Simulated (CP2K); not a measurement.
The system is NaF (Villiaumite).

```
Na F
1.0
     3.28098    0.00000    0.00000
     1.64049    2.84141    0.00000
     1.64049    0.94714    2.67891
Na F
1 1
Direct
  0.00000 0.00000 0.00000
  0.50000 0.50000 0.50000
```

Base run:

- Program: CP2K 2026.2
- Functional: PBEsol
- Potentials or basis: POTENTIAL_UZH Na GTH-PBE-q9, F GTH-PBE-q7; TZVP-MOLOPT-PBE-GTH basis
- Density cutoff: 19048 eV
- k mesh: 10 × 10 × 10
- Occupations: fermi-dirac, width 0.05 eV
- Spin: no spin polarisation

Its results: band gap on the k mesh 6.11 eV, direct; pressure 0.5 GPa.

Problem. After a change of settings the same cell gave: band gap on the k mesh 6.69 eV, direct; pressure 3.9 GPa. Which change was it?
A. functional from PBEsol to LDA
B. functional from PBEsol to vdW-DF-cx
C. functional from PBEsol to BEEF-vdW
D. functional from PBEsol to PW91

Solution. C.

Caveats: the potentials were made for another functional, which shifts forces and pressure; the basis of atomic orbitals isn't converged, which shifts pressures, moduli and gaps; the run breaks the cell's symmetry a little (some runs).

Runs at the PBE level aren't shown here.

Cost: 6 timed runs behind this (inputs of 2 atoms) took 42 to 93 s of wall time each (median 45 s), on one thread of Arm Neoverse V2. For example: LDA single point, 42 s; PBEsol single point, 43 s; PW91 single point, 44 s; vdW-DF-cx single point, 47 s; BEEF-vdW single point, 51 s. This isn't a like-for-like benchmark. The hosts were shared with other jobs.
